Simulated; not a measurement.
AsP: a run of the program with trial settings.

```yaml
crystal:
  lattice:
    - [2.051469299, 1.184416352, 3.7032622251]
    - [-2.051469299, 1.184416352, 3.7032622251]
    - [0.0, -2.3688327041, 3.7032622251]
  atoms:
    - { symbol: P, position: [0.772523, 0.772523, 0.772523] }
    - { symbol: As, position: [0.227477, 0.227477, 0.227477] }
basis: {}
kpoints:
  mp_grid: { grid: [6, 6, 6] }
hamiltonian:
  xc: rpbe
  dispersion: d3bj
  pseudopotentials: { kind: paw, source: dft }
scf:
  occupations: { method: gaussian, width: 0.0072 }
output:
  forces: true
  stress: true
  eigenvalues: true
```

Command:

```bash
dft run input.yaml --threads 1 --pin off --max-ram 1331MiB --backend cpu --events-out ev --progress --plain --runs-dir out
```

Output, shortened (HF is the Harris–Foulkes energy, dr2 the density residual in eV):

```text
Pseudopotential: P, paw, valence charge 5, recommended cutoff 600 eV (normal)
Pseudopotential: As, paw, valence charge 15, recommended cutoff 550 eV (normal)
Crystal: 2 atoms, lattice volume = 53.989 Å³
Basis set: ecut = 600 eV, 1803 PW (Γ), exchange–correlation on 80×80×80 points (8 copies of the dense FFT grid, shifted against one another)
Bands: 14, of which v1, the nominal top of the filled ones, is band 10 counted from 1 (9 counted from 0)
Symmetry: 6 space group operations
Space group: R3m (ITA 160), of the structure as read, at distance tolerance 3.8e-5 Å
k-points: 32 of 216 (time reversal used)
PAW frozen core: P, regenerated for the run's functional, and the local potential with it (the file was generated under x = pbe(κ = 0.804, μ = 0.2195), c = pbe(β = 0.0667))
PAW frozen core: As, regenerated for the run's functional, and the local potential with it (the file was generated under x = pbe(κ = 0.804, μ = 0.2195), c = pbe(β = 0.0667))
Initial density: superposition of atomic densities
SCF iter   1: HF=-5622.140295 eV  Δρ=2.43e-2  dr2=3.67e-1
SCF iter   2: HF=-5622.107162 eV  Δρ=1.04e-2  dr2=3.98e-2
SCF iter   3: HF=-5622.110567 eV  Δρ=2.44e-3  dr2=2.11e-3
SCF iter   4: HF=-5622.111164 eV  Δρ=2.34e-4  dr2=2.16e-5
SCF iter   5: HF=-5622.111182 eV  Δρ=8.44e-5  dr2=2.62e-6
SCF iter   6: HF=-5622.111186 eV  Δρ=1.99e-5  dr2=1.82e-7
SCF iter   7: F=-5622.111186 eV  HF=-5622.111186 eV  Δρ=3.24e-6  dr2=7.42e-9
SCF 1 converged in 7 iterations: F = -5622.111186 eV  dr2 = 7.42e-9
SCF converged after 7 iterations
Free energy (F): -5622.111186 eV
E sigma→0 (E₀):  -5622.111186 eV
Fermi energy:    5.345849 eV
--- Forces (eV/Å), atoms counted from 1 ---
  atom   1  P      0.00000000    -0.00000000     1.42932296
  atom   2  As     0.00000000     0.00000000    -1.42932759
--- Stress (GPa, compression-positive) ---
      -22.273679       0.000000       0.000000
        0.000000     -22.273679      -0.000000
        0.000000      -0.000000     -16.558912
  P = ⅓ Tr σ = -20.3688 GPa (-203.688 kbar)
```

The inputs are trials, many of them unsound on purpose. Their numbers show the effect of the settings and aren't properties of the material. Forces of this functional on these PAW sets can be off by 10 %.

Wall time of the runs with 2 atoms in the input: PBE single point, 5.9 s; RPBE+D3(BJ) single point, 10 s. They ran on one thread (processor not recorded). The times give a sense of scale, and aren't a controlled comparison. The program was a development build.
